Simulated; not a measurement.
## AlP: from supercell energies to defect levels (Sb on the Al site)

Computed with an electronic-structure code, DFT PBE, scalar-relativistic, plane waves, PAW. Run with 420 eV cutoff, 2×2×2 k-mesh, shifted by half a step, Gaussian smearing of 0.01 eV, collinear spin in charge +1 alone.

Host crystal, relaxed:

```xyz
4
Lattice="3.8876 0.0000 0.0000 -1.9438 3.3668 0.0000 0.0000 0.0000 6.3808" Properties=species:S:1:pos:R:3 pbc="T T T"
Al    0.0000    2.2445    0.0003
Al    1.9438    1.1223    3.1907
P     0.0000    2.2445    2.3925
P     1.9438    1.1223    5.5829
```

The Sb on the Al site was set at (0.333, 0.667, 0.000) of the host cell, in a supercell of 36 sites (752 Å³), relaxed at fixed cell in each charge q, from a start with the atoms near it displaced at random. The host's Kohn–Sham gap is 1.96 eV and its static dielectric constant 10.5 (mean). For each charge: the supercell's free energy over the neutral one with q electrons exchanged at the valence band top, F(q) − F(0) + qE_v; the image-charge term; and the term that aligns the potential far from the defect with the host's.

Spin-orbit coupling is left out, which matters for the bands and energies of heavy elements.

| q | F(q) − F(0) + qE_v (eV) | image charge (eV) | alignment (eV) |
| --- | --- | --- | --- |
| +2 | -2.828 | 0.862 | 0.541 |
| +1 | -1.492 | 0.216 | 0.277 |
| 0 | 0.000 | 0.000 | 0.000 |

Add the terms and find the levels between neighbouring charges, ε(q/q′) = [A(q′) − A(q)]/(q − q′), with and without the two corrections.

A(q): -1.425 eV for +2, -0.999 eV for +1, 0.000 eV for 0.
```
  level corrected (eV over E_v) uncorrected (eV)
(+2/+1)                     0.43              1.34
 (+1/0)                     1.00              1.49
```

As a check, a point charge in a simple cubic cell of this volume has q²αe²/(2εL) = 0.214 q² eV (e² = 14.40 eV Å, α = 2.837, L = 9.09 Å); the shape of the real cell and the anisotropy of ε can change it somewhat. The term grows as q², so it pushes donor levels down and acceptor levels up.

Which of these charges is lowest with the Fermi level at the valence band top, at mid-gap and at the conduction band bottom?

The line A(q) + qE_F that lies lowest gives the charge: +2 at E_F = 0.00 eV, +1 at E_F = 0.98 eV, 0 at E_F = 1.96 eV. In charge +1 the cell has partly filled levels, from a carrier spread over the host's bands, a defect level that the small cell broadens into a band, or a degenerate defect level, so the levels beside it are doubtful. Charges beyond those computed could lie lower near the band edges.

The neutral defect forms at 2.94 eV with atoms taken from and returned to the elements. What are the formation energies at those three Fermi levels, and what share of sites would hold the defect at 1200 K with E_F at mid-gap, if the host still stood at that temperature?

E_f = E_f(0) + A(q) + qE_F = 1.51, 2.92, 2.94 eV. In the dilute limit the share is exp(−E_f/k_BT) = exp(−2.920/0.1034) = 5.4×10⁻¹³, leaving out degeneracy and vibrational entropy. Both elements stand at their elemental potentials, a limit that the host or competing compounds often put out of reach. The small cell and the narrow Kohn–Sham gap leave errors of tenths of an eV or more, which change the share by orders of magnitude.

This wurtzite form isn't the usual stable structure of the compound.

Cost: 7 of the runs behind this needed 1.9 s to 3.9 min of wall time each (median 18 s), on 1 to 4 threads of AMD EPYC 7R43 (Zen 3) or Intel Xeon Platinum 8488C (Sapphire Rapids), where recorded. Of these: PBE single point, 12 s on 4 threads; PBE relaxation (3 runs), 67 s to 3.9 min each on 4 threads. Launch command of the longest: `dft run input.yaml --threads 4 --pin off --max-ram 10240MiB --backend cpu --events-out ev --progress --plain --runs-dir out`. The times give a sense of scale, and aren't a controlled comparison. Some machines were shared, so the times are rough. The program was a development build.
